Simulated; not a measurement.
The calculation used DFT PBE, scalar-relativistic, plane waves, PAW. Settings: cutoff 420 eV, Γ-centred meshes no coarser than 0.19 Å⁻¹ for metals and 0.3 Å⁻¹ for insulators (2π included), Gaussian smearing.

All energies are static (0 K, no zero-point motion). Larger cells and other orderings weren't all tried, so the list isn't exhaustive. The k mesh leaves about 4 meV/atom of noise in metals. No run is spin-polarised.

Q: Order these relaxed structures of CaZn5 by energy, lowest first, with the energy over the lowest of them.
A.

```xyz
6
Lattice="5.3946 0.0000 0.0000 -2.6973 4.6718 0.0000 0.0000 0.0000 4.2324" Properties=species:S:1:pos:R:3 pbc="T T T"
Ca    0.0000    0.0000    0.0000
Zn    2.6973    0.0000    2.1162
Zn    1.3486    2.3359    2.1162
Zn   -1.3486    2.3359    2.1162
Zn    0.0000    3.1146    0.0000
Zn    2.6973    1.5573    0.0000
```

B.

```xyz
6
Lattice="0.0000 3.7835 3.7835 3.7835 0.0000 3.7835 3.7835 3.7835 0.0000" Properties=species:S:1:pos:R:3 pbc="T T T"
Ca    0.0000    0.0000    0.0000
Zn    4.7294    2.8376    2.8376
Zn    4.7294    4.7294    4.7294
Zn    2.8376    4.7294    2.8376
Zn    2.8376    2.8376    4.7294
Zn    1.8917    1.8917    1.8917
```

A: A (0 meV/atom), B (113 meV/atom).

Cost: 4 of the runs behind this (PBE cell relaxation) took 10 s to 3.1 min of wall time each, on 1 to 2 threads of Arm Neoverse V1. Launch command of the longest: `dft run input.yaml --threads 1 --pin off --max-ram 2560MiB --backend cpu --events-out ev --progress --plain --runs-dir out`. The hosts were shared with other jobs. The program was a development build.
